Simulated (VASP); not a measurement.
# WS2 in VASP: notebook

One slab, WS2, is run at these levels: PBE, LDA; tasks: relaxation of cell and atoms.

All numbers are computed with VASP 6.6.1; they aren't measurements. Logs are shortened: lines on timing, memory, paths and dates and some standing lists are left out, and cuts for length are marked.

## 1. The structure

The cell holds a slab with vacuum, 3 atoms: a = 3.187 Å, b = 3.187 Å, c = 21.125 Å, α = 90.00°, β = 90.00°, γ = 120.00°.

## 2. Relaxation of cell and atoms, PBE

INCAR

```
PREC = Accurate ; ENCUT = 600
EDIFF = 1E-7 ; ISMEAR = 0
SIGMA = 0.03 ; LREAL = F
LASPH = T ; NELM = 80
ALGO = Normal ; ISIF = 3
LWAVE = F ; LCHARG = F
GGA = PE ; IBRION = 2
NSW = 90 ; EDIFFG = -0.005
LATTICE_CONSTRAINTS = .TRUE. .TRUE. .FALSE.
```

KPOINTS

```
Automatic mesh
0
Gamma
  12 12 1
```

POSCAR

```
WS2                                     
1.0
    3.1872567777      0.0000000000      0.0000000000
   -1.5936283888      2.7602453338      0.0000000000
    0.0000000000      0.0000000000     21.1250000000
  S               W             
     2     1
Direct
     0.3333333300000021    0.6666666699999979    0.4256141043553729
     0.3333333300000021    0.6666666699999979    0.5743858956446269
     0.6666666699999979    0.3333333300000021    0.5000000000000000
```

Potentials or basis: VASP PAW PBE potentials, release 64 (S, W_sv).

The run is started by

```bash
$ cat potpaw_PBE.64/S/POTCAR potpaw_PBE.64/W_sv/POTCAR > POTCAR
$ mpirun -np 1 vasp_std > vasp.out
```

OUTCAR:

```text
PREC = Accurate
   ENCUT = 600
   EDIFF = 1E-7
   ISMEAR = 0
   LREAL = F
   LASPH = T
   NELM = 80
   ISIF = 3
   GGA = PE
   IBRION = 2
   NSW = 90
   EDIFFG = -0.005

 ion  position               nearest neighbor table
   1  0.333  0.667  0.426-   3 2.42   3 2.42   3 2.42
   2  0.333  0.667  0.574-   3 2.42   3 2.42   3 2.42
   3  0.667  0.333  0.500-   1 2.42   2 2.42   1 2.42   2 2.42   1 2.42   2 2.42

  LATTYP: Found a hexagonal cell.
 ALAT       =     3.1872567777
 C/A-ratio  =     6.6279567269

  Lattice vectors:

 A1 = (   3.1872567777,   0.0000000000,   0.0000000000)
 A2 = (  -1.5936283888,   2.7602453338,   0.0000000000)
 A3 = (   0.0000000000,   0.0000000000,  21.1250000000)

Analysis of symmetry for initial positions (statically):
=====================================================================
 Subroutine PRICEL returns:
 Original cell was already a primitive cell.

 Routine SETGRP: Setting up the symmetry group for a
 hexagonal supercell.

 Subroutine GETGRP returns: Found 12 space group operations
 (whereof 12 operations were pure point group operations)
 out of a pool of 24 trial point group operations.

The static configuration has the point symmetry D_3h.

Analysis of symmetry for dynamics (positions and initial velocities):
=====================================================================
 Subroutine PRICEL returns:
 Original cell was already a primitive cell.

 Routine SETGRP: Setting up the symmetry group for a
 hexagonal supercell.

 Subroutine GETGRP returns: Found 12 space group operations
 (whereof 12 operations were pure point group operations)
 out of a pool of 24 trial point group operations.

The dynamic configuration has the point symmetry D_3h.

 Subroutine INISYM returns: Found 12 space group operations
 (whereof 12 operations are pure point group operations),
 and found     1 'primitive' translations

----------------------------------------------------------------------------------------

                                     Primitive cell

  volume of cell :     185.8495

  direct lattice vectors                    reciprocal lattice vectors
     3.187256778  0.000000000  0.000000000     0.313749431  0.181143319  0.000000000
    -1.593628389  2.760245334  0.000000000     0.000000000  0.362286637  0.000000000
     0.000000000  0.000000000 21.125000000     0.000000000  0.000000000  0.047337278

  length of vectors
[... 81 lines left out ...]
   NSW    =     90    number of steps for IOM
   IBRION =      2    ionic relax: 0-MD 1-quasi-New 2-CG
   NFREE  =      1    steps in history (QN), initial steepest desc. (CG)
   ISIF   =      3    stress and relaxation
   ISYM   =      2    0-nonsym 1-usesym 2-fastsym
   POTIM  = 0.5000    time-step for ionic-motion
   TEBEG  =    0.0;   TEEND  =   0.0 temperature during run
   PSTRESS=    0.0 pullay stress
   NELECT =      26.0000    total number of electrons
   NUPDOWN=      -1.0000    fix difference up-down
   EMIN   =  10.00;   EMAX   =-10.00  energy-range for DOS
   EFERMI =   0.00;   METHOD = LEGACY
   ISMEAR =     0;   SIGMA  =   0.03  broadening in eV -4-tet -1-fermi 0-gaus
   EFERMI_NEDOS =   21; number of points for ismear=-14 and -15
   IALGO  =     38    algorithm
   IMIX   =      4    mixing-type and parameters
     AMIX     =   0.40;   BMIX     =  1.00
     AMIX_MAG =   1.60;   BMIX_MAG =  1.00
  volume/ion in A,a.u.               =      61.95       418.06
  Fermi-wavevector in a.u.,A,eV,Ry     =   0.849856  1.605995  9.826884  0.722256
  Thomas-Fermi vector in A             =   1.965742
   LORBIT       =      0    0 simple, 1 ext, 2 COOP (PROOUT), +10 PAW based schemes
   GGA     = PE    functional components
   LHFCALC =     F    Hartree Fock is set to
   AEXX    =    0.0000 exact exchange contribution
   IVDW    =     0    specifies the selected vdW correction
   LEPSILON=     F    determine dielectric tensor
   LRPA    =     F    only Hartree local field effects (RPA)
 conjugate gradient relaxation of ions
 non-spin polarized calculation
 Gauss-broadening in eV      SIGMA  =   0.03
  energy-cutoff  :      600.00
  volume of cell :      185.85
 maximum number of plane-waves:      6243
 NGX is ok and might be reduce to    28
   NGX = 13   NGY = 13   NGZ = 85

 number of electron      26.0000000 magnetization

 Free energy of the ion-electron system (eV)
  ---------------------------------------------------
  ext. energy  EPLUGINS =         0.00000000
  ---------------------------------------------------
  free energy    TOTEN  =       -23.67516069 eV

  energy without entropy =      -23.67516069  energy(sigma->0) =      -23.67516069

 E-fermi :  -1.8771     XC(G=0):  -3.6508

 val. band max:       -2.0959789918   @ k =   0.3333   0.3333   0.0000
 cond. band min:      -0.2819726380   @ k =   0.3333   0.3333   0.0000
 fundamental gap:      1.8140063539
 Fermi energy:        -1.8771139319

 k-point     1 :       0.0000    0.0000    0.0000
  band No.  band energies     occupation
      1     -76.1391      2.00000
      2     -40.3673      2.00000
      3     -40.2228      2.00000
      4     -40.2228      2.00000
      5     -16.8139      2.00000
      6     -15.2005      2.00000
[... 357 lines left out ...]
      4     -40.3001      2.00000
      5     -14.4032      2.00000
      6     -14.2940      2.00000
[... 9 lines left out ...]
     16       1.9182      0.00000
     17       3.4060      0.00000

------------------------ aborting loop because EDIFF is reached ----------------------------------------

  FORCE on cell =-STRESS in cart. coord.  units (eV):
  Direction    XX          YY          ZZ          XY          YZ          ZX
  --------------------------------------------------------------------------------------
  -------------------------------------------------------------------------------------
  Total        0.0054978      0.0054978     -0.0126751      0.0000000      0.0000000     -0.0000000
  in kB        0.0473955      0.0473955     -0.1092697      0.0000000      0.0000000     -0.0000000
  external PRESSURE =      -0.0048262 kB  Pullay stress =       0.0000000 kB

 VOLUME and BASIS-vectors are now :
 -----------------------------------------------------------------------------
  energy-cutoff  :      600.00
  volume of cell :      185.85
      direct lattice vectors                 reciprocal lattice vectors
     3.187256778  0.000000000  0.000000000     0.313749431  0.181143319  0.000000000
    -1.593628389  2.760245334  0.000000000     0.000000000  0.362286637  0.000000000
     0.000000000  0.000000000 21.125000000     0.000000000  0.000000000  0.047337278

 POSITION                                       TOTAL-FORCE (eV/Angst)
 -----------------------------------------------------------------------------------
     -0.00000      1.84016      8.99110         0.000000     -0.000000      0.001148
     -0.00000      1.84016     12.13390         0.000000     -0.000000     -0.001148
      1.59363      0.92008     10.56250        -0.000000      0.000000     -0.000000
 -----------------------------------------------------------------------------------
    total drift:                               -0.000002      0.000001      0.000000

  FREE ENERGIE OF THE ION-ELECTRON SYSTEM (eV)
  ---------------------------------------------------
  free  energy   TOTEN  =       -23.6751606938 eV

  energy  without entropy=      -23.6751606938  energy(sigma->0) =      -23.67516069

 reached required accuracy - stopping structural energy minimisation
```

OSZICAR:

```text
N       E                     dE             d eps       ncg     rms          rms(c)
DAV:   1     0.202422618538E+03    0.20242E+03   -0.14420E+04   798   0.137E+03
DAV:   2    -0.778432474568E+01   -0.21021E+03   -0.20691E+03   851   0.277E+02
DAV:   3    -0.248044387413E+02   -0.17020E+02   -0.16948E+02   909   0.806E+01
[... 16 lines left out ...]
DAV:  20    -0.236751581036E+02   -0.14149E-05   -0.82144E-08   593   0.949E-04    0.105E-03
DAV:  21    -0.236751592508E+02   -0.11472E-05   -0.44811E-08   512   0.805E-04    0.107E-03
DAV:  22    -0.236751598620E+02   -0.61113E-06   -0.11365E-08   513   0.466E-04    0.407E-04
DAV:  23    -0.236751605988E+02   -0.73685E-06   -0.21257E-08   582   0.448E-04    0.803E-04
DAV:  24    -0.236751606938E+02   -0.95017E-07   -0.25014E-09   370   0.284E-04
   1 F= -.23675161E+02 E0= -.23675161E+02  d E =-.236752E+02
```

It took 1.9 min on 1 thread of Intel Xeon Platinum 8488C (Sapphire Rapids), shared host; peak memory 0.38 GiB.

Results:

- Free energy: -23.6752 eV
- Band gap on the k mesh: 1.81 eV, direct

Final structure:
```
S W
1.0
     3.18726    0.00000    0.00000
    -1.59363    2.76025    0.00000
     0.00000    0.00000   21.12500
S W
2 1
Direct
  0.33333 0.66667 0.42561
  0.33333 0.66667 0.57439
  0.66667 0.33333 0.50000
```

Caveat: the relaxation stopped at its first step, so nothing moved; spin-orbit coupling is left out, which moves the levels of the heavy elements.

## 3. Relaxation of cell and atoms, LDA

This run uses another cell than the first one, of 61.67 Å³/atom, 0.995 times its volume.

INCAR

```
SYSTEM = WS2
ALGO = Normal
EDIFF = 1E-6
EDIFFG = -0.01
ENCUT = 600
IBRION = 2
ISIF = 3
ISMEAR = 0
LASPH = .TRUE.
LATTICE_CONSTRAINTS = .TRUE. .TRUE. .FALSE.
LCHARG = .FALSE.
LREAL = .FALSE.
LWAVE = .FALSE.
NELM = 80
NSW = 90
PREC = Accurate
SIGMA = 0.03
```

KPOINTS

```
k-points
0
G
  12 12 1
  0 0 0
```

POSCAR

```
WS2
1.0
    3.1800000000      0.0000000000      0.0000000000
   -1.5900000000      2.7539607800      0.0000000000
    0.0000000000      0.0000000000     21.1250000000
S W
2 1
Direct
    0.3333333300      0.6666666700      0.4260355000
    0.3333333300      0.6666666700      0.5739645000
    0.6666666700      0.3333333300      0.5000000000
```

Potentials or basis: VASP PAW LDA potentials, release 64 (S, W_sv).

The run is started by

```bash
$ cat potpaw_LDA.64/S/POTCAR potpaw_LDA.64/W_sv/POTCAR > POTCAR
$ mpirun -np 1 vasp_std > vasp.out
```

Wall time 7.7 min (1 thread of Intel Xeon Platinum 8488C (Sapphire Rapids), shared host); peak memory 0.34 GiB.

Results (log left out):

```
Free energy                            : -26.1536 eV
Relaxed volume                         : 59.67 Å³/atom
Relaxed cell                           : a = 3.128 Å, b = 3.128 Å, c = 21.125 Å, α = 90.00°, β = 90.00°, γ = 120.00°
Space group after relaxing (to 0.05 Å) : P-6m2 (No. 187)
Energy gained by relaxing              : 11.5 meV/atom
Ionic steps                            : 7
Largest force after relaxing           : 0.004 eV/Å
Band gap on the k mesh                 : 1.99 eV, direct
```

Forces in eV/Å, atoms in the order of the input:
```
S    0.000  0.000 -0.004
S    0.000  0.000  0.004
W    0.000  0.000  0.000
```

Step by step:
| step | energy change (eV) | largest force (eV/Å) | pressure (GPa) | volume (Å³) |
| --- | --- | --- | --- | --- |
| 1 | 0.0000 | 0.3940 | -1.55 | 185.00 |
| 2 | 0.0292 | 0.8585 | 2.57 | 172.94 |
| 3 | -0.0336 | 0.1036 | 0.04 | 179.79 |
| 4 | -0.0336 | 0.1139 | 0.06 | 179.68 |
| 5 | -0.0344 | 0.0443 | 0.03 | 179.25 |
| 6 | -0.0345 | 0.0108 | 0.00 | 178.91 |
| 7 | -0.0345 | 0.0038 | 0.02 | 179.00 |

Final structure:
```
S W
1.0
     3.12798    0.00000    0.00000
    -1.56399    2.70891    0.00000
     0.00000    0.00000   21.12500
S W
2 1
Direct
  0.33333 0.66667 0.42608
  0.33333 0.66667 0.57392
  0.66667 0.33333 0.50000
```

Levels at points of the mesh, in eV from the valence-band top:
| k point | band 10 | band 11 | band 12 | band 13 | band 14 | band 15 | band 16 | band 17 |
| --- | --- | --- | --- | --- | --- | --- | --- | --- |
| (0.00, 0.00, 0.00) | -2.20 | -1.56 | -1.56 | -0.16 | 3.05 | 3.05 | 3.24 | 3.24 |
| (0.50, 0.00, 0.00) | -3.45 | -2.17 | -1.12 | -0.92 | 3.06 | 3.47 | 4.11 | 4.94 |

Caveat: spin-orbit coupling is left out, which moves the levels of the heavy elements. Zero-point motion and thermal expansion aren't in these numbers.

## 4. Relaxation of cell and atoms, LDA

This run uses another cell than the first one, of 59.67 Å³/atom, 0.963 times its volume.

Edit INCAR of step 3 so:

```diff
@@ -2,4 +2,4 @@
 ALGO = Normal
-EDIFF = 1E-6
-EDIFFG = -0.01
+EDIFF = 1E-7
+EDIFFG = -0.005
 ENCUT = 600
```

KPOINTS is that of step 3.

POSCAR

```
WS2                                     
1.0
    3.1279805806     -0.0000000000      0.0000000000
   -1.5639902903      2.7089106415      0.0000000000
    0.0000000000      0.0000000000     21.1250000000
  S               W             
     2     1
Direct
     0.3333333300000021    0.6666666699999979    0.4260759347255236
     0.3333333300000021    0.6666666699999979    0.5739240652744764
     0.6666666699999979    0.3333333300000021    0.5000000000000000
```

The run is started by

```bash
$ cat potpaw_LDA.64/S/POTCAR potpaw_LDA.64/W_sv/POTCAR > POTCAR
$ mpirun -np 1 vasp_std > vasp.out
```

Run time: 2.7 min. Hardware: 1 thread of Intel Xeon Platinum 8488C (Sapphire Rapids), shared host; peak memory 0.32 GiB.

It converged, with:

* Free energy: -26.1534 eV
* Relaxed volume: 59.68 Å³/atom
* Relaxed cell: a = 3.128 Å, b = 3.128 Å, c = 21.125 Å, α = 90.00°, β = 90.00°, γ = 120.00°
* Space group after relaxing (to 0.05 Å): P-6m2 (No. 187)
* Energy gained by relaxing: 0.0 meV/atom
* Ionic steps: 3
* Band gap on the k mesh: 1.99 eV, direct

Final structure:
```
CELL_PARAMETERS angstrom
3.12828 0.00000 0.00000
-1.56414 2.70917 0.00000
0.00000 0.00000 21.12500
ATOMIC_POSITIONS crystal
S 0.33333 0.66667 0.42607
S 0.33333 0.66667 0.57393
W 0.66667 0.33333 0.50000
```

Levels at points of the mesh, in eV from the valence-band top:
```
           k point  band 11  band 12  band 13  band 14  band 15  band 16
(0.00, 0.00, 0.00)    -1.56    -1.56    -0.16     3.05     3.05     3.24
(0.50, 0.00, 0.00)    -2.17    -1.12    -0.92     3.06     3.47     4.11
```

Caveat: spin-orbit coupling is left out, which moves the levels of the heavy elements. As with any semilocal functional, this LDA gap is likely too small.
